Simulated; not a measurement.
FeSi₂: zone-centre modes at 10 GPa

All numbers below come from DFT PBEsol, scalar-relativistic, plane waves, PAW. Plane waves to 420 eV; Γ-centred k mesh 16×16×8; Fermi-Dirac smearing of 0.15 eV. No spin polarisation. Phonons by linear response, acoustic sum rule imposed.

The cell, relaxed at 10 GPa:
```yaml
crystal:
  lattice:
    - [2.63171, 0.00000, 0.00000]
    - [0.00000, 2.63171, 0.00000]
    - [0.00000, 0.00000, 5.04911]
  atoms:
    - { symbol: Fe, position: [0.00000, 0.00000, 0.00000] }
    - { symbol: Si, position: [0.50000, 0.50000, 0.27314] }
    - { symbol: Si, position: [0.50000, 0.50000, 0.72686] }
```

In a metal, frequencies and elastic constants depend on the k mesh and the smearing, soft modes and shear constants most. Spin polarisation was left out, and a magnetic state may lie lower. Other phases may be more stable at this pressure.

Question: Is this structure stable against zone-centre distortions?

Answer: Yes, at Γ: no optical mode is imaginary. Strains and other wave vectors aren't tested by this run.

Question: List the optical modes at Γ (i marks imaginary ones).

Answer:
| frequency (THz) | degeneracy |
| --- | --- |
| 7.21 | 2 |
| 9.55 | 2 |
| 11.66 | 1 |
| 17.77 | 1 |

Cost: 1 run of about 3 core-minutes, on Arm Neoverse N1 (shared hosts).